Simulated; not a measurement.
What DFT gives for RuCl3

```
Cl Ru
1.0
     6.17924    0.00000    0.00000
    -3.08962    5.35138    0.00000
     0.00000    0.00000    5.70306
Cl Ru
6 2
Direct
  0.31000 0.00000 0.25000
  0.31000 0.31000 0.75000
  0.00000 0.31000 0.25000
  0.69000 0.00000 0.75000
  0.69000 0.69000 0.25000
  0.00000 0.69000 0.75000
  0.00000 0.00000 0.00000
  0.00000 0.00000 0.50000
```

The numbers come from plane-wave PAW DFT: PBE, no spin polarisation, 420 eV, 6×6×6 Γ-centred k points, fermi-dirac occupations (width 0.1 eV). Nothing was relaxed.

Task: Is the cell too large or too small?

Result: The pressure is -1.0 GPa (compression positive), so with the atoms held at these fractions the cell would first shrink.

Task: Metal or insulator?

Result: It is a metal, with about 6.3 states/eV a cell as the mean within 0.25 eV of the Fermi level, mostly Ru d (65 %) and Cl p (34 %).

Task: Describe some of the short contacts.

Result: Cl–Ru at 2.39 Å: least valence density 0.53 e/Å³ and ELF 0.22 there. These are pseudo-fields; inside the PAW spheres they differ from the all-electron ones.

Task: Is it stable against the elements?

Result: -0.58 eV an atom against the elements' usual phases (free molecules for gases, crystals otherwise, with no correction for O₂ or N₂), so it is bound against them; other compounds may still compete. Relaxing would lower it.

Task: Where is the largest force?

Result: The largest is on Cl1 (and as large on other atoms): 0.51 eV/Å, components (-0.51, 0.00, 0.00). It makes 37° with the line to a nearest neighbour, Ru7 at 2.39 Å, pointing towards it.

Task: Which element gives electrons and which takes them?

Result: Bader charges in e: Ru +1.04, Cl -0.35. In the mean Ru gives up most and Cl takes most.

Origin: a database entry at a rescaled volume. Caveats: many states at the Fermi level without spin polarisation, so a magnetic state may lie lower; correlation that this level lacks may open a gap in such a compound.

Cost: the run behind this (8 atoms in its input) took 42 s on one thread (processor not recorded). The program was a development build.
